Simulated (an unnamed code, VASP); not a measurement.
# Two plane-wave programs on K2S

```
K S
1.0
     0.00000    3.70694    3.70694
     3.70694    0.00000    3.70694
     3.70694    3.70694    0.00000
K S
2 1
Direct
  0.25583 0.23884 0.25856
  0.74806 0.75261 0.75736
  0.99121 0.01335 0.00183
```

Change from the starting cell: atoms moved at random, drawn with an rms of 0.05 Å.

Alike in both runs: task single point; functional PBE; k mesh 6 × 6 × 6; occupations fermi-dirac, width 0.05 eV; no spin polarisation.

|  | VASP | unnamed code |
| --- | --- | --- |
| version | VASP 6.6.1 | unnamed code |
| potentials or method | VASP PAW PBE potentials, release 64 (K_sv, S) | unnamed-code PAW |
| plane-wave cutoff (eV) | 520 | 420 |
| valence electrons in the cell | 24 | 24 |

|  | VASP | unnamed code | unnamed code less VASP |
| --- | --- | --- | --- |
| gap on the k mesh at the Fermi level (eV) | 2.36 | 2.37 | +0.001 |
| least direct gap on the mesh (eV) | 2.55 | 2.55 | +0.003 |
| pressure (GPa) | 0.5 | 0.4 | -0.04 |
| largest component of the traceless stress (GPa) | 0.09 | 0.08 | -0.002 |
| rms of the force components (eV/Å) | 0.074 | 0.073 | -0.0009 |

Atom by atom the forces differ by 0.001 eV/Å (rms over components). With one functional, cell and mesh, what is left measures potentials, basis and numerics.

A k mesh can miss the band edges.

How long it took:

- unnamed code: 7.8 s of wall time on 2 threads of an Arm Neoverse V1, started by `dft run input.yaml --threads 2 --pin off --max-ram 5120MiB --backend cpu --events-out ev --progress --plain --runs-dir out`.

Each run was timed once on a shared host, so it is rough. A run may also have computed things that aren't shown. The unnamed code was a development build.
